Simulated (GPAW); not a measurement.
Ga:

```
Ga
1.0
     2.77842    0.00000    0.00000
     0.00000    3.28161    0.00000
    -1.34343    0.00000    3.99027
Ga
2
Direct
  0.13460 0.75000 0.77017
  0.86540 0.25000 0.22983
```

This isn't the form of Ga at room conditions, which is orthorhombic.

```yaml
Program: GPAW 26.7.0
Task: relaxation of cell and atoms
Functional: PBEsol
Dispersion: D3(BJ)+ATM
Potentials_or_basis: PAW data sets generated in the run's folder for this functional
Cutoff: 600 eV
Basis: pw
k_mesh: 9 × 7 × 6
Occupations: fermi-dirac, width 0.05 eV
Spin: no spin polarisation
```

At the start: pressure -2.3 GPa; volume 18.19 Å³/atom.

Question: Where does the relaxation end?

Answer: Over 7 steps the energy falls by 7.2 meV/atom and the volume is 17.50 Å³/atom (-3.8 %); space group P2_1/m (No. 11, to 0.05 Å).

The path:
| step | energy change (eV) | largest force (eV/Å) | pressure (GPa) | volume (Å³) |
| --- | --- | --- | --- | --- |
| 1 | 0.0000 | 0.0691 | -2.32 | 36.38 |
| 2 | -0.0036 | 0.0551 | -2.02 | 36.18 |
| 3 | -0.0138 | 0.0457 | 0.37 | 34.84 |
| 4 | -0.0140 | 0.0250 | -0.04 | 35.04 |
| 5 | -0.0140 | 0.0218 | -0.01 | 35.03 |
| 6 | -0.0143 | 0.0106 | 0.07 | 34.99 |
| 7 | -0.0143 | 0.0123 | 0.04 | 35.01 |

Final structure:
```
CELL_PARAMETERS angstrom
2.76506 0.00000 0.00757
0.00000 3.24180 0.00000
-1.32605 0.00000 3.90162
ATOMIC_POSITIONS crystal
Ga 0.13384 0.75000 0.76961
Ga 0.86616 0.25000 0.23039
```

Caveat: the real-space grid changes only in steps as the cell moves; pairwise dispersion overbinds metals, which lowers pressure and volume.

Timing: the GPAW run behind this (2 atoms in its input) needed 2.3 min of wall time on one thread of Arm Neoverse V2. The host was shared with other jobs.
